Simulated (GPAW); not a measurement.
# Fe (Fmmm) in GPAW: a series of runs

The runs below take Fe through relaxation of cell and atoms, with PBEsol.

All numbers are computed with GPAW 26.7.0; they aren't measurements. Logs are shortened: lines on timing, memory, paths and dates and some standing lists are left out, and cuts for length are marked. The log counts tension as positive stress, the text compression.

### Step 1. The crystal as given

Symmetry: Fmmm, No. 69, orthorhombic system. Conventional cell: a = 2.997 Å, b = 3.883 Å, c = 3.930 Å, α = 90.00°, β = 90.00°, γ = 90.00°. Around Fe (site symmetry mmm) lie 12 Fe at 2.45 to 2.76 Å.

### Step 2. Relaxation of cell and atoms, PBEsol, collinear spin, ferromagnetic start

Input file run.py:

```python
from ase import Atoms
from ase.filters import FrechetCellFilter
from ase.io import write
from ase.optimize import BFGS
from gpaw import GPAW, PW, setup_paths

setup_paths.insert(0, '.')

atoms = Atoms(['Fe'],
              cell=[[0.0, 1.9417396906, 1.9651051623],
                    [1.4984397099, 0.0, 1.9651051623],
                    [1.4984397099, 1.9417396906, 0.0]],
              scaled_positions=[[0.0, 0.0, 0.0]],
              pbc=True)
atoms.set_initial_magnetic_moments([3.0])

calc = GPAW(mode=PW(600),
            xc='PBEsol',
            kpts={'size': (9, 9, 9), 'gamma': True},
            occupations={'name': 'fermi-dirac', 'width': 0.05},
            nbands=12,
            convergence={'density': 1e-05, 'forces': 0.0001},
            maxiter=150,
            txt='gpaw.txt')
atoms.calc = calc
opt = BFGS(FrechetCellFilter(atoms), trajectory='relax.traj', logfile='-')
done = opt.run(fmax=0.02, steps=60)
calc.write('gs.gpw')
write('result.traj', atoms)
print('Converged:', done)
print('Cell:', atoms.cell.cellpar().round(4))
print('Volume:', round(atoms.get_volume(), 4))
print(atoms.get_scaled_positions().round(5))
```

Potentials or basis: PAW data sets generated in the run's folder for this functional, pw.

On the command line:

```bash
$ gpaw-setup -f PBEsol Fe
$ OMP_NUM_THREADS=1 python run.py
```

gpaw.txt:

```text
__  _  _
 | _ |_)|_||  |
 |__||  | ||/\| - 26.7.0

Input parameters:
  mode=PW(ecut=600.0),
  convergence={'density': 1e-05, 'forces': 0.0001},
  kpts=MonkhorstPack(size=(9, 9, 9), gamma=True),
  maxiter=150,
  nbands=12,
  occupations=Occupations(name='fermi-dirac', width=0.05),
  xc=XC(name='PBEsol')

Diagonalizing LCAO Hamiltonian
Converting LCAO to pw mode

       Fe

Atoms  # Å, Bohr magnetons
|   | symbol |        x |        y |        z |    initial magnetic moments |
|---|--------|----------|----------|----------|-----------------------------|
| 0 |     Fe | 0.000000 | 0.000000 | 0.000000 | ( 0.0000,  0.0000,  3.0000) |

Unit cell  # Å
| periodic |        x |        y |        z |  lengths |    angles |
|----------|----------|----------|----------|----------|-----------|
|      yes | 0.000000 | 1.941740 | 1.965105 | 2.762606 | 68.256930 |
|      yes | 1.498440 | 0.000000 | 1.965105 | 2.471226 | 56.189817 |
|      yes | 1.498440 | 1.941740 | 0.000000 | 2.452687 | 55.553253 |

Number of symmetries: 8
Symmetry operations  # r_c * U_cc + t_c -> r_c
|   | kind |            matrix            |
|---|------|------------------------------|
| 0 |  σ   |  1, 0, 0,  1, 0,-1,  1,-1, 0 |
| 1 |  E   |  1, 0, 0,  0, 1, 0,  0, 0, 1 |
| 2 |  C2  |  0, 1,-1,  1, 0,-1,  0, 0,-1 |
| 3 |  σ   |  0, 1,-1,  0, 1, 0, -1, 1, 0 |
| 4 |  C2  |  0,-1, 1,  0,-1, 0,  1,-1, 0 |
| 5 |  σ   |  0,-1, 1, -1, 0, 1,  0, 0, 1 |
| 6 |  i   | -1, 0, 0,  0,-1, 0,  0, 0,-1 |
| 7 |  C2  | -1, 0, 0, -1, 0, 1, -1, 1, 0 |
[... 171 lines left out ...]
Stress tensor  # eV/Ang^3
|        x |        y |        z |
|----------|----------|----------|
| 0.087733 | 0.000000 | 0.000000 |
| 0.000000 | 0.027891 | 0.000000 |
| 0.000000 | 0.000000 | 0.042151 |

Forces  # eV/Ang
|       x |       y |        z |
|---------|---------|----------|
| 0.00000 | 0.00000 | -0.00000 |  # Fe   0

Interpolating wave functions to new cell

       Fe

Atoms  # Å, Bohr magnetons
|   | symbol |        x |        y |         z |    initial magnetic moments |
|---|--------|----------|----------|-----------|-----------------------------|
| 0 |     Fe | 0.000000 | 0.000000 | -0.000000 | ( 0.0000,  0.0000,  2.1781) |
[... 130 lines left out ...]
SCF iterations
|iter     | |      energy | eigst |  dens |force |  magmom |
|---------|-|-------------|-------|-------|------|---------|
|iter:   1| |   -9.687572 | -1.12 |       |      |  +2.1632|
|iter:   2| |   -9.681723 | -3.81 | -1.48 |      |  +2.1600|
|iter:   3| |   -9.670826 | -3.08 | -1.55 |      |  +2.1379|
|iter:   4| |   -9.671140 | -4.49 | -2.23 |      |  +2.1320|
|iter:   5| |   -9.671592c| -3.88 | -2.38 |      |  +2.1157|
|iter:   6| |   -9.671609c| -6.24 | -3.00 |      |  +2.1126|
|iter:   7| |   -9.671625c| -5.96 | -3.30 |      |  +2.1097|
|iter:   8| |   -9.671626c| -7.65c| -3.90 |      |  +2.1094|
|iter:   9| |   -9.671627c| -8.63c| -4.32 |      |  +2.1093|
|iter:  10| |   -9.671627c| -8.45c| -4.98 |      |  +2.1093|
|iter:  11| |   -9.671627c| -9.86c| -5.65c|      |  +2.1093|
|iter:  12| |   -9.671627c|-10.45c| -6.27c|-24.00c|  +2.1093|

Converged in 12 steps
Energy contributions relative to reference atoms: (reference = -34587.149600)

Energy contributions:
  Kinetic:           6.510010
  Coulomb:          -5.394877
  Zero:              0.069529
  External:          0.000000
  Xc:              -10.852525
  Entropy:          -0.007527
  Spinorbit:         0.000000
  ----------------------------
  Free energy:      -9.675390
  Extrapolated:     -9.671627
[... 30 lines left out ...]
Stress tensor  # eV/Ang^3
|        x |         y |         z |
|----------|-----------|-----------|
| 0.061358 |  0.000000 |  0.000000 |
| 0.000000 | -0.000692 | -0.000000 |
| 0.000000 | -0.000000 |  0.011690 |

Forces  # eV/Ang
|       x |       y |        z |
|---------|---------|----------|
| 0.00000 | 0.00000 | -0.00000 |  # Fe   0

Interpolating wave functions to new cell

       Fe

Atoms  # Å, Bohr magnetons
|   | symbol |        x |        y |         z |    initial magnetic moments |
|---|--------|----------|----------|-----------|-----------------------------|
| 0 |     Fe | 0.000000 | 0.000000 | -0.000000 | ( 0.0000,  0.0000,  2.1228) |
[... 174 lines left out ...]
|          0 |         1.791 |     1.000 |         2.069 |     1.000 |
|          1 |         8.239 |     1.000 |        10.003 |     1.000 |
|          2 |         8.280 |     1.000 |        10.057 |     1.000 |
|          3 |         8.550 |     1.000 |        10.409 |     0.999 |
|          4 |         9.548 |     1.000 |        12.036 |     0.000 |
|          5 |         9.823 |     1.000 |        12.448 |     0.000 |
|          6 |        35.425 |     0.000 |        35.314 |     0.000 |
|          7 |        36.002 |     0.000 |        36.391 |     0.000 |
|          8 |        36.013 |     0.000 |        36.516 |     0.000 |
|          9 |        36.031 |     0.000 |        37.649 |     0.000 |
|         10 |        36.483 |     0.000 |        37.658 |     0.000 |
|         11 |        36.604 |     0.000 |        37.676 |     0.000 |

No gap
No difference between direct/indirect transitions

Stress tensor  # eV/Ang^3
|         x |         y |         z |
|-----------|-----------|-----------|
|  0.008832 | -0.000000 |  0.000000 |
| -0.000000 | -0.042110 | -0.000000 |
|  0.000000 | -0.000000 | -0.034665 |

Forces  # eV/Ang
|       x |        y |        z |
|---------|----------|----------|
| 0.00000 | -0.00000 | -0.00000 |  # Fe   0

Interpolating wave functions to new cell

       Fe

Atoms  # Å, Bohr magnetons
|   | symbol |        x |        y |         z |    initial magnetic moments |
|---|--------|----------|----------|-----------|-----------------------------|
| 0 |     Fe | 0.000000 | 0.000000 | -0.000000 | ( 0.0000,  0.0000,  2.0884) |

Unit cell  # Å
| periodic |         x |         y |        z |  lengths |    angles |
|----------|-----------|-----------|----------|----------|-----------|
|      yes | -0.000000 |  1.941225 | 1.946224 | 2.748844 | 69.433740 |
|      yes |  1.430351 | -0.000000 | 1.946224 | 2.415303 | 55.352110 |
|      yes |  1.430351 |  1.941225 | 0.000000 | 2.411277 | 55.214149 |

Number of symmetries: 8
Symmetry operations  # r_c * U_cc + t_c -> r_c
|   | kind |            matrix            |
|---|------|------------------------------|
| 0 |  σ   |  1, 0, 0,  1, 0,-1,  1,-1, 0 |
| 1 |  E   |  1, 0, 0,  0, 1, 0,  0, 0, 1 |
| 2 |  C2  |  0, 1,-1,  1, 0,-1,  0, 0,-1 |
| 3 |  σ   |  0, 1,-1,  0, 1, 0, -1, 1, 0 |
| 4 |  C2  |  0,-1, 1,  0,-1, 0,  1,-1, 0 |
| 5 |  σ   |  0,-1, 1, -1, 0, 1,  0, 0, 1 |
| 6 |  i   | -1, 0, 0,  0,-1, 0,  0, 0,-1 |
| 7 |  C2  | -1, 0, 0, -1, 0, 1, -1, 1, 0 |
[... 361 lines left out ...]
|          0 |         1.663 |     1.000 |         1.942 |     1.000 |
|          1 |         8.127 |     1.000 |         9.914 |     1.000 |
|          2 |         8.156 |     1.000 |         9.950 |     1.000 |
|          3 |         8.197 |     1.000 |        10.007 |     1.000 |
|          4 |         9.457 |     1.000 |        12.019 |     0.000 |
|          5 |         9.503 |     1.000 |        12.091 |     0.000 |
|          6 |        35.667 |     0.000 |        35.576 |     0.000 |
|          7 |        35.804 |     0.000 |        35.722 |     0.000 |
|          8 |        35.811 |     0.000 |        35.853 |     0.000 |
|          9 |        35.813 |     0.000 |        37.450 |     0.000 |
|         10 |        35.818 |     0.000 |        37.451 |     0.000 |
|         11 |        35.944 |     0.000 |        37.457 |     0.000 |

No gap
No difference between direct/indirect transitions

Stress tensor  # eV/Ang^3
|         x |        y |         z |
|-----------|----------|-----------|
| -0.004899 | 0.000000 |  0.000000 |
|  0.000000 | 0.008088 |  0.000000 |
|  0.000000 | 0.000000 | -0.000964 |

Forces  # eV/Ang
|       x |       y |       z |
|---------|---------|---------|
| 0.00000 | 0.00000 | 0.00000 |  # Fe   0

Interpolating wave functions to new cell
[... 179 lines left out ...]
|          0 |         1.662 |     1.000 |         1.942 |     1.000 |
|          1 |         8.147 |     1.000 |         9.939 |     1.000 |
|          2 |         8.164 |     1.000 |         9.961 |     1.000 |
|          3 |         8.166 |     1.000 |         9.965 |     1.000 |
|          4 |         9.476 |     1.000 |        12.050 |     0.000 |
|          5 |         9.482 |     1.000 |        12.059 |     0.000 |
|          6 |        35.785 |     0.000 |        35.692 |     0.000 |
|          7 |        35.791 |     0.000 |        35.698 |     0.000 |
|          8 |        35.806 |     0.000 |        35.759 |     0.000 |
|          9 |        35.807 |     0.000 |        37.450 |     0.000 |
|         10 |        35.808 |     0.000 |        37.450 |     0.000 |
|         11 |        35.852 |     0.000 |        37.453 |     0.000 |

No gap
No difference between direct/indirect transitions

Stress tensor  # eV/Ang^3
|         x |         y |         z |
|-----------|-----------|-----------|
|  0.001719 | -0.000000 | -0.000000 |
| -0.000000 |  0.002541 |  0.000000 |
| -0.000000 |  0.000000 | -0.001510 |

Forces  # eV/Ang
|       x |        y |       z |
|---------|----------|---------|
| 0.00000 | -0.00000 | 0.00000 |  # Fe   0

Interpolating wave functions to new cell

       Fe

Atoms  # Å, Bohr magnetons
|   | symbol |        x |        y |        z |    initial magnetic moments |
|---|--------|----------|----------|----------|-----------------------------|
| 0 |     Fe | 0.000000 | 0.000000 | 0.000000 | ( 0.0000,  0.0000,  2.0947) |

Unit cell  # Å
| periodic |         x |         y |        z |  lengths |    angles |
|----------|-----------|-----------|----------|----------|-----------|
|      yes | -0.000000 |  1.978283 | 1.975038 | 2.795421 | 70.513062 |
|      yes |  1.398523 | -0.000000 | 1.975038 | 2.420050 | 54.699135 |
|      yes |  1.398523 |  1.978283 | 0.000000 | 2.422699 | 54.787803 |

Number of symmetries: 8
Symmetry operations  # r_c * U_cc + t_c -> r_c
|   | kind |            matrix            |
|---|------|------------------------------|
| 0 |  σ   |  1, 0, 0,  1, 0,-1,  1,-1, 0 |
| 1 |  E   |  1, 0, 0,  0, 1, 0,  0, 0, 1 |
| 2 |  C2  |  0, 1,-1,  1, 0,-1,  0, 0,-1 |
| 3 |  σ   |  0, 1,-1,  0, 1, 0, -1, 1, 0 |
| 4 |  C2  |  0,-1, 1,  0,-1, 0,  1,-1, 0 |
| 5 |  σ   |  0,-1, 1, -1, 0, 1,  0, 0, 1 |
| 6 |  i   | -1, 0, 0,  0,-1, 0,  0, 0,-1 |
| 7 |  C2  | -1, 0, 0, -1, 0, 1, -1, 1, 0 |
[... 166 lines left out ...]
Stress tensor  # eV/Ang^3
|        x |         y |         z |
|----------|-----------|-----------|
| 0.000345 |  0.000000 |  0.000000 |
| 0.000000 |  0.001241 | -0.000000 |
| 0.000000 | -0.000000 | -0.001797 |

Forces  # eV/Ang
|       x |       y |       z |
|---------|---------|---------|
| 0.00000 | 0.00000 | 0.00000 |  # Fe   0

# Writing to gs.gpw (mode='')
```

Wall time 2.8 min (1 thread of Arm Neoverse V1, shared host); peak memory 0.2 GiB.

Results:

```
Free energy                            : -9.6954 eV
Relaxed volume                         : 10.93 Å³/atom
Relaxed cell                           : a = 2.795 Å, b = 2.420 Å, c = 2.423 Å, α = 70.51°, β = 54.70°, γ = 54.79°
Space group after relaxing (to 0.05 Å) : Im-3m (No. 229)
Energy gained by relaxing              : 36.3 meV/atom
Ionic steps                            : 7
Pressure after relaxing                : 0.0 GPa
Band gap on the k mesh                 : none (metal or under the smearing width)
Net moment                             : 2.09 μB per cell
Site moments                           : Fe +2.09 μB
```

Step by step:
```csv
step,energy change (eV),largest force (eV/Å),pressure (GPa),volume (Å³)
1,0.0000,0.0000,-8.43,11.44
2,-0.0152,0.0000,-3.86,11.14
3,-0.0249,0.0000,3.63,10.79
4,-0.0290,0.0000,3.05,10.81
5,-0.0359,0.0000,-0.12,10.93
6,-0.0362,0.0000,-0.15,10.94
7,-0.0363,0.0000,0.01,10.93
```

Final structure:
```
Fe
1.0
     0.00000    1.97828    1.97504
     1.39852    0.00000    1.97504
     1.39852    1.97828    0.00000
Fe
1
Direct
  0.00000 0.00000 0.00000
```

Levels at points of the mesh, in eV from the Fermi level:
Spin up:
| k point | band 2 | band 3 | band 4 | band 5 | band 6 | band 7 | band 8 |
| --- | --- | --- | --- | --- | --- | --- | --- |
| (0.00, 0.00, 0.00) | -2.34 | -2.33 | -2.33 | -1.01 | -1.01 | 25.30 | 25.31 |
Spin down:
```tsv
k point	band 1	band 2	band 3	band 4	band 5	band 6	band 7
(0.00, 0.00, 0.00)	-8.55	-0.55	-0.54	-0.53	1.56	1.56	25.21
```

Caveat: each step starts from the last one's moments, so a moment once lost doesn't come back; the real-space grid changes only in steps as the cell moves.

(Continued in part 2 of 2.)
